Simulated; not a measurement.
ScGa3: the effect of target pressure

The system is ScGa3.

```
CELL_PARAMETERS angstrom
4.09500 0.00000 0.00000
0.00000 4.09500 0.00000
0.00000 0.00000 4.09500
ATOMIC_POSITIONS crystal
Ga 0.50000 0.50000 0.00000
Ga 0.50000 0.00000 0.50000
Ga 0.00000 0.50000 0.50000
Sc 0.00000 0.00000 0.00000
```

Alike in all runs:

- Program: an electronic-structure code
- Task: relaxation of cell and atoms
- Functional: r2SCAN
- Potentials or basis: built-in PAW
- Cutoff: 500 eV (not typed: the program's choice for these potentials)
- k mesh: 7 × 7 × 7
- Occupations: fermi-dirac, width 0.05 eV
- Spin: no spin polarisation

Each run relaxes the cell or the atoms first.

Problem. One run gave: relaxed volume 14.28 Å³/atom. Which target pressure did it use?
A. 20 GPa
B. 10 GPa
C. 5 GPa
D. 0 GPa
E. 2 GPa

Solution. A.

```tsv
target pressure	relaxed volume (Å³/atom)
0 GPa	16.87
2 GPa	16.47
5 GPa	15.96
10 GPa	15.30
20 GPa	14.28
30 GPa	13.53
```

Caveats: the plane-wave basis is chosen anew once the cell has moved, so the energies of steps on either side of that aren't comparable; the PAW data sets come from PBE, with cores solved anew for the run's functional, which leaves a small shift of forces and pressure; the volume moved by over 15 % (some runs).

Cost: 6 timed runs behind this (r2SCAN cell relaxation; inputs of 4 atoms) needed 11 to 21 s of wall time each (median 18 s), on 2 threads of Arm Neoverse V2. Launch command: `dft run input.yaml --threads 2 --pin off --max-ram 5632MiB --backend cpu --events-out ev --progress --plain --runs-dir out`. The hosts were shared, and the program was a development build.
